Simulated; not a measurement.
**In₂Ag₂GeSe₆: which input changes reach the field gradients?**

Cell: a structure deposited in the COD, its atoms then relaxed with PBE in this cell.

Space group Cc (No. 9); a = 12.6920, b = 7.4920, c = 12.6440 Å, β = 109.50°.

```csv
site,Wyckoff,site symmetry,x,y,z
In1,4a,1,0.2282,0.0629,0.2637
In3,4a,1,0.4138,0.0999,0.0651
Ag5,4a,1,0.5945,0.2132,0.4254
Ag7,4a,1,0.8868,0.0916,0.2487
Ge,4a,1,0.6641,0.2617,0.0038
Se11,4a,1,0.0801,0.0054,0.0613
Se13,4a,1,0.5817,0.7718,0.3085
Se15,4a,1,0.2820,0.2397,0.8753
Se17,4a,1,0.6240,0.0117,0.0977
Se19,4a,1,0.4042,0.2404,0.2519
Se21,4a,1,0.3585,0.7553,0.0434
```

One atom of each set is listed; the run and its k-mesh use a cell of 22 atoms with edges of 7.37, 7.37, 12.64 Å.

Reference run. Computed with an electronic-structure code: DFT, PBE, plane waves and PAW, scalar-relativistic, 420 eV cutoff, Γ-centred 5×5×3 k-points, Fermi–Dirac smearing 0.02 eV.

It gives V_zz (10²¹ V/m²) Se13 -25.2 (η 0.67), In3 6.53 (η 0.25), Ag7 -3.89 (η 0.65), among others. Each of these runs changes the input as listed (caps on SCF iterations aside):

A. crystal.symmetry: not typed → {detect: false}; kpoints.mp_grid.grid: [5, 5, 3] → [4, 4, 2]
B. scf.conv_thr: not typed → 400

Problem. How does each run end, and how far do the gradients move?

Solution. 

```csv
run,Se13 V_zz (η),In3 V_zz (η),Ag7 V_zz (η),"largest change of a gradient tensor, all atoms",note
A,-25.2 (0.67),6.53 (0.25),-3.88 (0.66),0.06,converged; mesh coarser than the reference's
B,–,–,–,–,refused: unknown field `conv_thr`
```

Run A moves a gradient tensor by up to 0.06, on Se17 (V_zz from -22.2 to -22.2). Run B holds a keyword of another program.

In run A the shift comes from kpoints.mp_grid.grid: the other keys steer the path to self-consistency or leave the density as it is.

On the reference run: Without spin–orbit coupling (the program notes it for Ag and In) the gradients can shift by some per cent, and by up to a factor of two, as the program warns. With a gap of 0.4 eV on this mesh, the gradients can still move by some per cent as the k-mesh gets denser.
